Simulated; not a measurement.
## TaRu: relaxation of cell and atoms with PBEsol+D3(BJ)-ATM

TaRu:

```
CELL_PARAMETERS angstrom
3.05300 0.00000 0.00000
0.00000 3.05300 0.00000
0.00000 0.00000 3.38900
ATOMIC_POSITIONS crystal
Ta 0.50000 0.50000 0.50000
Ru 0.00000 0.00000 0.00000
```

| Property | Result |
| --- | --- |
| Program | unnamed code |
| Task | relaxation of cell and atoms |
| Functional | PBEsol |
| Dispersion | D3(BJ)-ATM |
| Potentials or basis | built-in PAW |
| Cutoff | 420 eV (not typed: the program's choice for these potentials) |
| k mesh | 9 × 9 × 8 |
| Occupations | fermi-dirac, width 0.05 eV |
| Spin | no spin polarisation |

```json
{
 "Relaxed volume": "15.19 Å³/atom",
 "Relaxed cell": "a = 3.010 Å, b = 3.010 Å, c = 3.354 Å, α = 90.00°, β = 90.00°, γ = 90.00°",
 "Space group after relaxing (to 0.05 Å)": "P4/mmm (No. 123)",
 "Energy gained by relaxing": "20.1 meV/atom",
 "Ionic steps": "5",
 "Pressure after relaxing": "0.0 GPa",
 "Band gap on the k mesh": "none (metal or under the smearing width)"
}
```

The path:
```tsv
step	energy change (eV)	largest force (eV/Å)	volume (Å³)
1	0.0000	0.0000	31.59
2	-0.0395	0.0000	30.55
3	-0.0405	0.0000	30.37
4	-0.0406	0.0000	30.39
5	-0.0402	0.0000	30.39
```

Final structure:
```cif
data_structure
_symmetry_space_group_name_H-M 'P 1'
_symmetry_Int_Tables_number 1
_cell_length_a 3.0099
_cell_length_b 3.0099
_cell_length_c 3.3542
_cell_angle_alpha 90.000
_cell_angle_beta 90.000
_cell_angle_gamma 90.000
_cell_volume 30.39
loop_
_atom_site_label
_atom_site_type_symbol
_atom_site_fract_x
_atom_site_fract_y
_atom_site_fract_z
_atom_site_occupancy
Ta1 Ta 0.50000 0.50000 0.50000 1
Ru1 Ru 0.00000 0.00000 0.00000 1
```

Levels at points of the mesh, in eV from the Fermi level:
```tsv
k point	band 12	band 13	band 14	band 15	band 16	band 17
(0.00, 0.00, 0.00)	-2.51	-2.51	-1.57	0.40	1.86	4.55
(0.00, 0.00, -0.50)	-2.73	-1.91	-1.91	-0.87	0.03	0.82
```

Wall time 8.9 s on 2 threads of AMD EPYC 7R13 Processor (Zen 3), on a shared host, peak memory 0.41 GiB.

Caveat: the plane-wave basis is chosen anew once the cell has moved, so the energies of steps on either side of that aren't comparable; pairwise dispersion overbinds metals, which lowers pressure and volume; the PAW data sets come from PBE, with cores solved anew for the run's functional, which leaves a small shift of forces and pressure. The run has no spin-orbit coupling, so splittings on Ta are missing.
